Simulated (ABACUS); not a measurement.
Pa:

```xyz
1
Lattice="-1.9625 1.9625 1.6190 1.9625 -1.9625 1.6190 1.9625 1.9625 -1.6190" Properties=species:S:1:pos:R:3 pbc="T T T"
Pa    0.0000    0.0000    0.0000
```

| Quantity | Value |
| --- | --- |
| Program | ABACUS 3.10.1 |
| Task | single point |
| Functional | PBE |
| Potentials or basis | PseudoDojo NC SR 0.4.1 PBE standard, unnamed-code NC actinides |
| Cutoff | 1129 eV |
| Density cutoff | 4517 eV |
| Basis | plane waves |
| k mesh | 11 × 11 × 11 |
| Occupations | fermi-dirac, width 0.05 eV |
| Spin | no spin polarisation |

On this cell: pressure -0.8 GPa; band gap on the k mesh none (metal or under the smearing width).

The same run follows on a disturbed copy (cell strained at random at fixed volume):

```xyz
1
Lattice="-1.9488 1.8970 1.5739 1.9781 -1.9804 1.7104 1.9455 1.9771 -1.6749" Properties=species:S:1:pos:R:3 pbc="T T T"
Pa   -0.0725   -0.0498   -0.0540
```

What does the disturbed cell give?

The energy (extrapolated to zero smearing) moves by +24.0 meV/atom; pressure -0.6 GPa; band gap on the k mesh none (metal or under the smearing width).

Stress tensor (GPa, compression positive):
```
 1.82 -0.14 -1.35
-0.14  0.80  3.30
-1.35  3.30 -4.44
```

Caveats: spin-orbit coupling is left out, which moves the levels of the heavy elements.

Timing: of two timed runs behind this (PBE single point), the shorter needed 23 s of wall time and the longer 74 s, on 4 MPI ranks of Intel Xeon 6975P-C (Granite Rapids). Launch command: `OMP_NUM_THREADS=1 mpirun -np 4 abacus > log`. The hosts were shared with other jobs.
